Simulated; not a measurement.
Runs of the program on TiO. The structure is hexagonal, space group P-6m2 (No. 187). The conventional cell has a = 3.031 Å, b = 3.031 Å, c = 3.238 Å, α = 90.00°, β = 90.00°, γ = 120.00°. Ti (site symmetry -6m2) has 6 O at 2.38 Å as nearest neighbours. O (site symmetry -6m2) is surrounded by 6 Ti at 2.38 Å.

```csv
task,level,cell,points for each segment of the path,gap on the mesh (eV),pressure (GPa),relaxed volume (Å³/atom)
band structure,HSE06,as given,4,0.53,-41.8,-
relaxation of cell and atoms,HSE06,relaxed,-,none,0.0,9.45
relaxation of cell and atoms,PBEsol0,relaxed,-,none,0.0,9.22
band structure,HSE03,as given,4,0.39,-41.4,-
band structure,HSEsol,as given,4,0.50,-45.7,-
relaxation of cell and atoms,HSE03,relaxed,-,none,0.0,(a)
```

Alike in all rows: potentials or basis built-in PAW; no spin polarisation; k mesh 5 × 5 × 4; cutoff (eV) 420; smearing fermi-dirac 0.05 eV; the mesh is coarse, so values aren't converged.

Task: Estimate the missing entries.

Result: (a) 9.47.

Caveats: all runs use coarse meshes; the PAW data sets come from PBE, with cores solved anew for the run's functional, which leaves a small shift of forces and pressure; the pressure on the cell as given is tens of GPa (some runs); the thresholds are loose for stress (some runs); the volume moved by over 15 % (some runs); the plane-wave basis is chosen anew once the cell has moved, so the energies of steps on either side of that aren't comparable (some runs); the volume moved by -27 % from the deposited cell, more than functionals usually miss (some runs); the volume moved by -28 % from the deposited cell, more than functionals usually miss (some runs).

A gap of «none» marks a metal or a gap under the smearing width.

Wall time of the runs with 2 atoms in the input: HSE03 band structure, 20 s; HSEsol band structure, 23 s; HSE06 band structure, 26 s; HSE06 cell relaxation, 65 s; HSE03 cell relaxation, 69 s; PBEsol0 cell relaxation, 69 s. They ran on one NVIDIA H100 GPU, with 2 threads of AMD EPYC 7R13 (Zen 3). The times give a sense of scale, and aren't a controlled comparison. The hosts were shared with other jobs. The program was a development build.
